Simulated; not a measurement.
Level of theory: DFT PBE, scalar-relativistic, plane waves, PAW. Cutoff 420 eV, Γ-centred meshes of about 0.25 Å⁻¹ or finer for metals and 0.3 Å⁻¹ for insulators (2π included), Gaussian smearing. No spin polarisation. Cell and atoms relax within the symmetry of the start, first on a coarse mesh.

One candidate of a structure search for Tl₂CdGeTe₄ was an ordering on the GeAs type (P4mm), with a guessed size:

```cif
data_structure
_symmetry_space_group_name_H-M 'P4mm'
_symmetry_Int_Tables_number 99
_cell_length_a 6.0526
_cell_length_b 6.0526
_cell_length_c 6.7187
_cell_angle_alpha 90.000
_cell_angle_beta 90.000
_cell_angle_gamma 90.000
_cell_volume 246.13
loop_
_atom_site_label
_atom_site_type_symbol
_atom_site_symmetry_multiplicity
_atom_site_Wyckoff_symbol
_atom_site_fract_x
_atom_site_fract_y
_atom_site_fract_z
_atom_site_occupancy
Tl1 Tl 2 c 0.00000 0.50000 0.50000 1
Cd1 Cd 1 a 0.00000 0.00000 0.00000 1
Ge1 Ge 1 b 0.50000 0.50000 0.00000 1
Te1 Te 1 a 0.00000 0.00000 0.41400 1
Te2 Te 2 c 0.00000 0.50000 0.91400 1
Te3 Te 1 b 0.50000 0.50000 0.41400 1
```

Task: Where does the relaxation end?

Result: It goes from P4mm at 30.8 Å³/atom to P4mm at 32.5 Å³/atom. Conventional cell: a = 6.089 Å, c = 7.007 Å. Tl has 5 Te at 3.08–3.15 Å; Cd is surrounded by 5 Te at 2.93–3.09 Å; Ge has 1 Te at 2.75 Å and 4 Te at 3.07 Å; Te on a site of symmetry 4mm has 1 Cd at 2.93 Å and 4 Tl at 3.08 Å; 2 more sites not described.

```yaml
crystal:
  lattice:
    - [6.08895, 0.00000, 0.00000]
    - [0.00000, 6.08895, 0.00000]
    - [0.00000, 0.00000, 7.00659]
  atoms:
    - { symbol: Tl, position: [0.00000, 0.50000, 0.49492] }
    - { symbol: Tl, position: [0.50000, 0.00000, 0.49492] }
    - { symbol: Cd, position: [0.00000, 0.00000, 0.00705] }
    - { symbol: Ge, position: [0.50000, 0.50000, 0.98571] }
    - { symbol: Te, position: [0.00000, 0.00000, 0.42576] }
    - { symbol: Te, position: [0.00000, 0.50000, 0.93452] }
    - { symbol: Te, position: [0.50000, 0.00000, 0.93452] }
    - { symbol: Te, position: [0.50000, 0.50000, 0.37861] }
```

Task: Compare it with the best structure found for Tl₂CdGeTe₄ at this level.

Result: It lies 117 meV/atom above the lowest cell, into which a measured cell (COD) also relaxes. Space group I-42m (No. 121), tetragonal, a = 8.627 Å, c = 7.199 Å. Tl is surrounded by 8 Te at 3.58–3.76 Å, 2 Tl at 3.60 Å, 2 Cd at 4.31 Å and 2 Ge at 4.31 Å; Cd has 4 Te at 2.89 Å, 2 Ge at 3.60 Å, 4 Te at 4.31 Å and 4 Tl at 4.31 Å; around Ge lie 4 Te at 2.65 Å, 2 Cd at 3.60 Å and 4 Tl at 4.31 Å; around Te lie 1 Ge at 2.65 Å, 1 Cd at 2.89 Å and 4 Tl at 3.58–3.76 Å. Counting Te atoms around Cd, Ge and Tl (those within 1.25 times the shortest such distance or 1.15 times the sum of covalent radii, 1.27 where that leaves under three; a plus sign parts nearer from farther groups; the shortest distance is added where it exceeds 1.18 times the sum of covalent radii), the guess's end has Tl 5, Cd 5, Ge 1+4 and the lowest cell has Tl 8 from 3.6 Å, Cd 4, Ge 4. The lowest cell has 33.5 Å³/atom and a gap of 0.46 eV on its mesh, against no gap for the guess's end.

Spin–orbit coupling, which can matter for Te and Tl, is left out. Kohn–Sham gaps at this level usually fall short of measured ones. The missing spin–orbit coupling can work the other way here. The guess's end is held by its symmetry and can be a saddle point. Forms with larger cells weren't tried and may lie lower. Some structure types and database cells were kept out of the candidates from the start, so a known form may be missing.

Time and hardware: 5 of the runs behind this (PBE cell relaxation; inputs of 8 atoms) took 19 s to 3.2 min of wall time each (median 41 s), on one thread of AMD EPYC 9R45 (Zen 5). Launch command: `dft run input.yaml --threads 1 --pin off --max-ram 2560MiB --backend cpu --events-out ev --progress --plain --runs-dir out`. The hosts were shared, and the program was a development build.
